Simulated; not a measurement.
**GaS: equation of state with PBEsol**

GaS:

```xyz
4
Lattice="1.8018 1.0403 7.9893 -1.8018 1.0403 7.9893 0.0000 -2.0806 7.9893" Properties=species:S:1:pos:R:3 pbc="T T T"
Ga    0.0000    0.0000    1.2181
Ga    0.0000    0.0000   22.7498
S     0.0000    0.0000   18.2623
S     0.0000    0.0000    5.7056
```

Measurements of this composition are mostly on another form, of space group No. 194.

```
Program             : unnamed code
Task                : equation of state
Functional          : PBEsol
Potentials or basis : built-in PAW
Cutoff              : 420 eV
Density cutoff      : 1680 eV
k mesh              : 9 × 9 × 9
Occupations         : fermi-dirac, width 0.05 eV
Spin                : no spin polarisation
```

```
Equilibrium volume                        : 22.28 Å³/atom
Bulk modulus at fixed shape and positions : 68 GPa
Pressure derivative of the bulk modulus   : 4.5
```

Energy against volume, from the lowest point:
| volume (Å³/atom) | energy (meV/atom) |
| --- | --- |
| 21.115 | 13.91 |
| 21.564 | 4.87 |
| 22.014 | 0.39 |
| 22.463 | 0.00 |
| 22.912 | 3.27 |
| 23.361 | 9.81 |
| 23.811 | 19.28 |

All runs of the series together: 73 s on 2 threads of Intel(R) Xeon(R) Processor @ 2.50GHz (Skylake/Cascade Lake) (shared host).

Caveat: the cell was scaled at fixed shape and fractional positions, which overstates the stiffness of a crystal with free parameters, most of all of layers and chains.
